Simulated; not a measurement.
# Relaxing osmium (hcp)

Level of theory: DFT, r2SCAN, plane waves (500 eV) with PAW, scalar-relativistic. The PAW files were generated under PBE, with cores re-solved for the functional.

k-point mesh 13×13×7, Fermi-Dirac smearing 0.1 eV, no spin polarisation. Cell and atoms relax.

Starting structure:

```yaml
crystal:
  lattice:
    - [2.7351988376, 0.0, 0.0]
    - [-1.3675994188, 2.3687516778, 0.0]
    - [0.0, 0.0, 4.319]
  atoms:
    - { symbol: Os, position: [0.3333333333, 0.6666666667, 0.25] }
    - { symbol: Os, position: [0.6666666667, 0.3333333333, 0.75] }
hamiltonian:
  xc: r2scan
  pseudopotentials:
    kind: paw
    paw:
      Os: "pseudopotentials/Os.paw"
basis:
  ecutwfc: 500
  fft_grid_basis: typed
kpoints:
  mp_grid: { grid: [13, 13, 7], shift: [0, 0, 0] }
magnetization:
  spin_polarized: false
scf:
  occupations: { method: fermi_dirac, width: 0.1 }
relax:
  max_steps: 60
  f_tol: 0.01
  cell: {}
```

Task: What cell does the relaxation end in?

Result: P6_3/mmc with a = 2.739 Å, c = 4.314 Å (c/a = 1.575); 14.02 Å³ per atom against 13.99 at the start (0.2 %).

Task: How much energy does the relaxation gain?

Result: 0.2 meV per atom.

Path of the relaxation (the plane waves are chosen anew near the end, which can shift the energy a little):

| step | E − E(final) (meV/atom) | V (Å³/atom) | P (GPa) | max force (eV/Å) |
| --- | --- | --- | --- | --- |
| 0 | 0.19 | 13.991 | 0.72 | 0.000 |
| 1 | 0.02 | 14.017 | -0.02 | 0.000 |
| 2 | 0.00 | 14.017 | -0.02 | 0.000 |

Timing: the r2SCAN relaxation behind this (2 atoms in its input) took 22 s of wall time on one thread (processor not recorded). The program was a development build.
